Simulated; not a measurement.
SiC (Moissanite 3C):

```
Si C
1.0
     0.00000    2.17900    2.17900
     2.17900    0.00000    2.17900
     2.17900    2.17900    0.00000
Si C
1 1
Cartesian
  0.0000 0.0000 0.0000
  3.2685 3.2685 3.2685
```

Base run:

| Item | Value |
| --- | --- |
| Program | unnamed code |
| Functional | r2SCAN |
| Potentials or basis | all-electron LAPW, scalar-relativistic |
| Cutoff | 349 eV (chosen from the basis error) |
| Basis error allowed | 0.001 eV/atom |
| k mesh | 10 × 10 × 10 |
| Occupations | fermi-dirac, width 0.05 eV |
| Spin | no spin polarisation |

Its results: band gap on the k mesh 1.72 eV, indirect (least direct gap 5.06 eV); pressure -0.2 GPa.

Task: After a change of settings the same cell gave: band gap on the k mesh 1.36 eV, indirect (least direct gap 4.55 eV); pressure 5.7 GPa. Which change was it?
A. functional from r2SCAN to PBE; occupations from fermi-dirac, width 0.05 eV to gaussian, width 0.025 eV
B. functional from r2SCAN to revPBE
C. functional from r2SCAN to PBEsol; occupations from fermi-dirac, width 0.05 eV to gaussian, width 0.05 eV

Result: B.

r2SCAN gives the wider gap, since meta-GGAs in the generalised Kohn-Sham scheme recover part of the derivative discontinuity.

Wall time of the runs with 2 atoms in the input: PBEsol single point, 11 s; PBE single point (9 runs), 10 to 15 s each; revPBE band structure, 14 s; r2SCAN band structure, 19 s. They ran on one thread of Intel Xeon at 2.5 GHz (Skylake/Cascade Lake). This isn't a like-for-like benchmark. The hosts were shared, and the program was a development build.
